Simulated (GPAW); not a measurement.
# CdTe (F-43m) in GPAW: notebook, part 2 of 2

GPAW 26.7.0. Earlier steps stand in the parts before.

**3. Single point, vdW-DF, collinear spin, ferromagnetic start (volume scaled by 0.8)**

The input, run.py:

```python
from ase.dft.bandgap import bandgap
from ase.io import read, write
from ase.units import Bohr
from gpaw import GPAW, PW
from gpaw.elf import elf_from_dft_calculation

atoms = read('CdTe.cif')
atoms.set_initial_magnetic_moments([0.5, 0.0])

calc = GPAW(mode=PW(600),
            xc={'name': 'vdW-DF', 'backend': 'libvdwxc'},
            kpts={'size': (7, 7, 7), 'gamma': True},
            occupations={'name': 'fermi-dirac', 'width': 0.05, 'fixmagmom': True},
            nbands=35,
            convergence={'density': 1e-05, 'energy': 1e-05},
            maxiter=100,
            txt='gpaw.txt')
atoms.calc = calc
energy = atoms.get_potential_energy()
forces = atoms.get_forces()
calc.write('gs.gpw')
write('result.traj', atoms)
print(f'Energy: {energy:.6f} eV')
print('Forces (eV/A):')
print(forces.round(4))
print('Moments:', calc.get_magnetic_moments().round(3))
print('Fermi levels:', calc.get_fermi_levels().round(4), 'eV')

# fields on the real-space grid
write('density.cube', atoms, data=calc.get_pseudo_density() * Bohr**3)
write('potential.cube', atoms, data=calc.get_electrostatic_potential())
write('spin.cube', atoms, data=(calc.get_pseudo_density(spin=0) - calc.get_pseudo_density(spin=1)) * Bohr**3)
write('elf.cube', atoms, data=elf_from_dft_calculation(calc).data)
```

The input, CdTe.cif:

```cif
data_CdTe
_cell_length_a 4.20765084
_cell_length_b 4.20765084
_cell_length_c 4.20765084
_cell_angle_alpha 60.00000000
_cell_angle_beta 60.00000000
_cell_angle_gamma 60.00000000
_space_group_name_H-M_alt 'P1'
_space_group_name_Hall 'P 1'
_space_group_IT_number 1
loop_
_space_group_symop_operation_xyz
'x,y,z'
loop_
_atom_site_label
_atom_site_type_symbol
_atom_site_symmetry_multiplicity
_atom_site_Wyckoff_symbol
_atom_site_fract_x
_atom_site_fract_y
_atom_site_fract_z
_atom_site_occupancy
Te1 Te 1 a 0.7500000000 0.7500000000 0.7500000000 1
Cd1 Cd 1 a 0.0000000000 0.0000000000 0.0000000000 1
```

Potentials or basis: GPAW PAW data sets (gpaw-data 1.2.1), pw.

Started as:

```
> OMP_NUM_THREADS=1 python run.py
```

It converged, with:

* Free energy: -114.3906 eV
* Net moment: 0.50 μB per cell
* Site moments: Te +0.14; Cd +0.07 μB

Caveat: the gap line of the log is wrong at fixed moment; the PAW data sets were made with another functional, which shifts forces and pressure a little; the total moment is fixed, so each spin has its own Fermi level.

**4. Single point, RPBE+D3 (cell strained at random at fixed volume)**

The input, run.py:

```python
from ase import Atoms
from ase.calculators.mixing import SumCalculator
from ase.dft.bandgap import bandgap
from ase.io import write
from ase.units import GPa
from dftd3.ase import DFTD3
from gpaw import GPAW, PW

atoms = Atoms(['Te', 'Cd'],
              cell=[[-0.005833, 3.195899, 3.191686],
                    [3.218779, -0.02205, 3.207903],
                    [3.197154, 3.19049, -0.000424]],
              scaled_positions=[[0.75, 0.75, 0.75],
                                [0.0, 0.0, 0.0]],
              pbc=True)

calc = GPAW(mode=PW(600),
            xc='RPBE',
            kpts={'size': (7, 7, 7), 'gamma': True},
            occupations={'name': 'fermi-dirac', 'width': 0.05},
            nbands=18,
            convergence={'density': 1e-05, 'energy': 1e-05},
            maxiter=75,
            legacy_gpaw=True,
            txt='gpaw.txt')
atoms.calc = SumCalculator([calc, DFTD3(method='rpbe', damping='d3zero')])
energy = atoms.get_potential_energy()
forces = atoms.get_forces()
stress = atoms.get_stress()
calc.write('gs.gpw')
write('result.traj', atoms)
print(f'Energy: {energy:.6f} eV')
print('Forces (eV/A):')
print(forces.round(4))
print('Stress (GPa):', (stress / GPa).round(3))
print('Fermi level:', round(calc.get_fermi_level(), 4), 'eV')
print(f'Gap: {bandgap(calc)[0]:.4f} eV, direct: {bandgap(calc, direct=True)[0]:.4f} eV')
```

Potentials or basis: the program's PAW data sets (release 1.2.1) made for this functional, pw.

Started as:

```
> OMP_NUM_THREADS=1 python run.py
```

gpaw.txt:

```text
___ ___ ___ _ _ _
 |   |   |_  | | | |
 | | | | | . | | | |
 |__ |  _|___|_____|  26.7.0
 |___|_|

Input parameters:
  convergence: {density: 1e-05,
                energy: 1e-05}
  kpts: {gamma: True,
         size: (7, 7, 7)}
  maxiter: 75
  mode: {ecut: 600.0,
         name: pw}
  nbands: 18
  occupations: {name: fermi-dirac,
                width: 0.05}
  xc: RPBE

System changes: positions, numbers, cell, pbc, initial_charges, initial_magmoms

Initialize ...

species:
  Te:
    name:    Tellurium
    Z:       52.0
    valence: 6
    core:    46
    charge:  0.0  # [|e|]
    compensation charges:
      type: gauss
      rc: 0.36  # [Å]
      lmax: 2
    cutoffs:
      filter: 2.09  # [Å]
      core: 3.17  # [Å]
    projectors
    | kind |    occ | energy [eV] | rcut [Å] |
    |------|--------|-------------|----------|
    |   5s |  2.000 |     -15.026 |    1.180 |
    |   5p |  4.000 |      -5.917 |    1.196 |
    |    s |        |      12.185 |    1.180 |
    |    p |        |      21.294 |    1.196 |
    |    d |        |       0.000 |    1.238 |
[... 128 lines left out ...]

  Lengths:   4.516709   4.544410   4.516749
  Angles:   60.140943  60.077605  60.365220

Effective grid spacing dv^(1/3) = 0.1496

iter:   1    -4.513482
iter:   2    -4.471042   -2.17  -1.24
iter:   3    -4.311850   -1.74  -1.28
iter:   4    -4.308175   -3.12  -1.79
iter:   5    -4.308865   -3.85  -2.21
iter:   6    -4.308809   -4.59  -2.95
iter:   7    -4.308812c  -5.61  -3.47
iter:   8    -4.308814c  -6.12  -3.73
iter:   9    -4.308814c  -7.21  -4.36
iter:  10    -4.308814c  -7.78c -4.77
iter:  11    -4.308814c  -8.72c -4.92
iter:  12    -4.308814c  -9.54c -5.60c

Converged after 12 iterations.

Dipole moment: (4.532572, 4.540804, 4.511591) |e|*Ang

Energy contributions relative to reference atoms: (reference = -336981.643095)

Kinetic:        +24.692798
Potential:      -22.235455
External:        +0.000000
XC:              -7.034551
Entropy (-ST):   -0.000000
Local:           +0.268393
SIC:             +0.000000
--------------------------
Free energy:     -4.308814
Extrapolated:    -4.308814

Showing only first 2 kpts
 Kpt  Band  Eigenvalues  Occupancy
  0     7      4.20805    1.99995
  0     8      4.21210    1.99995
  0     9      5.22142    0.00014
  0    10      8.75967    0.00000

  1     7      3.98824    2.00000
  1     8      4.02064    2.00000
  1     9      6.13474    0.00000
  1    10      8.94960    0.00000

Fermi level: 4.74203

Gap: 1.009 eV
Transition (v -> c):
  (s=0, k=0, n=8, [0.00, 0.00, 0.00]) -> (s=0, k=0, n=9, [0.00, 0.00, 0.00])
No difference between direct/indirect transitions

Forces in eV/Ang:
  0 Te   -0.03987    0.03757   -0.06717
  1 Cd    0.03987   -0.03757    0.06717

Stress tensor:
    -0.034736    -0.002445     0.001384
    -0.002445    -0.034901    -0.001466
     0.001384    -0.001466    -0.035000
Writing to gs.gpw (mode='')
```

stdout:

```text
Energy: -5.084262 eV
Forces (eV/A):
[[-0.0395  0.0372 -0.0665]
 [ 0.0395 -0.0372  0.0665]]
Stress (GPa): [-2.936 -2.958 -2.971 -0.228  0.215 -0.379]
Fermi level: 4.742 eV
Gap: 1.0093 eV, direct: 1.0093 eV
```

Results:

```
Free energy                : -5.0843 eV
Pressure                   : 3.0 GPa
Largest force              : 0.086 eV/Å
Band gap on the k mesh     : 1.01 eV, direct
Dispersion energy per atom : -0.388 eV
```

Forces in eV/Å, atoms in the order of the input:
```
Te  -0.039  0.037 -0.067
Cd   0.039 -0.037  0.067
```

Caveat: spin-orbit coupling is left out, which moves the levels of the heavy elements.

**5. Single point, LDA**

The input, run.py:

```python
from ase.dft.bandgap import bandgap
from ase.io import read, write
from ase.units import GPa
from gpaw import GPAW, PW

atoms = read('POSCAR')

calc = GPAW(mode=PW(500),
            xc='LDA',
            kpts={'size': (6, 6, 6), 'gamma': True},
            occupations={'name': 'fermi-dirac', 'width': 0.01},
            setups={'Te': '16'},
            nbands='150%',
            convergence={'density': 1e-05, 'energy': 1e-05},
            maxiter=150,
            txt='gpaw.txt')
atoms.calc = calc
energy = atoms.get_potential_energy()
forces = atoms.get_forces()
stress = atoms.get_stress()
calc.write('gs.gpw')
write('result.traj', atoms)
print(f'Energy: {energy:.6f} eV')
print('Forces (eV/A):')
print(forces.round(4))
print('Stress (GPa):', (stress / GPa).round(3))
print('Fermi level:', round(calc.get_fermi_level(), 4), 'eV')
print(f'Gap: {bandgap(calc)[0]:.4f} eV, direct: {bandgap(calc, direct=True)[0]:.4f} eV')
```

The input, POSCAR:

```
CdTe
1.0
    0.0000000000      3.2050000000      3.2050000000
    3.2050000000      0.0000000000      3.2050000000
    3.2050000000      3.2050000000      0.0000000000
Te Cd
1 1
Direct
    0.7500000000      0.7500000000      0.7500000000
    0.0000000000      0.0000000000      0.0000000000
```

Potentials or basis: the program's PAW data sets (release 1.2.1) made for this functional, other valence, pw.

Started as:

```
> OMP_NUM_THREADS=1 python run.py
```

The run converged. Its results:

```yaml
Free_energy: -6.2046 eV
Pressure: -0.8 GPa
Band_gap_on_the_k_mesh: 0.62 eV, direct
```

Levels at points of the mesh, in eV from the valence-band top:
| k point | band 10 | band 11 | band 12 | band 13 | band 14 | band 15 | band 16 | band 17 |
| --- | --- | --- | --- | --- | --- | --- | --- | --- |
| (0.00, 0.00, 0.00) | -8.06 | -8.06 | 0.00 | 0.00 | 0.00 | 0.62 | 4.32 | 4.32 |
| (0.50, 0.50, 0.00) | -8.02 | -7.55 | -4.55 | -2.01 | -2.01 | 2.31 | 2.44 | 8.78 |
| (0.50, 0.50, 0.50) | -8.05 | -7.69 | -4.70 | -0.84 | -0.84 | 1.62 | 4.94 | 4.94 |

Caveat: the cutoff is short for stress and forces, so pressures can be off by a GPa or more; spin-orbit coupling is left out, which moves the levels of the heavy elements.

**6. The runs side by side**

```tsv
task	level	potentials or basis	spin	fixed moment (μB)	cell	k mesh	cutoff (eV)	smearing	maxiter	older calculator (legacy_gpaw)	data set	other keys	gap on the mesh (eV)	pressure (GPa)
atomic charges	PBE	GPAW PAW data sets (gpaw-data 1.2.1), pw	off	-	as given	7 × 7 × 7	600	fermi-dirac 0.05 eV	150	yes	-	-	0.87	3.8
single point	vdW-DF	GPAW PAW data sets (gpaw-data 1.2.1), pw	collinear, ferromagnetic start	0.5	volume scaled by 0.8	7 × 7 × 7	600	fermi-dirac 0.05 eV	100	-	-	several, not listed	-	-
single point	RPBE+D3	the program's PAW data sets (release 1.2.1) made for this functional, pw	off	-	cell strained at random at fixed volume	7 × 7 × 7	600	fermi-dirac 0.05 eV	75	yes	-	several, not listed	1.01	3.0
single point	LDA	the program's PAW data sets (release 1.2.1) made for this functional, other valence, pw	off	-	as given	6 × 6 × 6	500	fermi-dirac 0.01 eV	150	-	Te 16	-	0.62	-0.8
```

Caveats: spin-orbit coupling is left out, which moves the levels of the heavy elements (some runs); the PAW data sets were made with another functional, which shifts forces and pressure a little (some runs); the total moment is fixed, so each spin has its own Fermi level (some runs); the cutoff is short for stress and forces, so pressures can be off by a GPa or more (some runs).

Absolute energies hang on the potentials; compare differences alone.

**7. Against experiment**

Step 2. A measured gap of CdTe is 1.607 eV (0 K; a printed reference work, data compilation); the calculated 0.87 eV misses it by -0.74 eV. Spin-orbit coupling on Cd, Te is left out. The value is that of PBE, without temperature or zero-point motion. Semilocal functionals fall short of measured gaps as a rule.

Step 5. A measured gap of CdTe is 1.607 eV (0 K; a printed reference work, data compilation); the calculated 0.62 eV misses it by -0.98 eV. Spin-orbit coupling on Cd, Te is left out. The value is that of LDA, without temperature or zero-point motion. Semilocal functionals fall short of measured gaps as a rule.
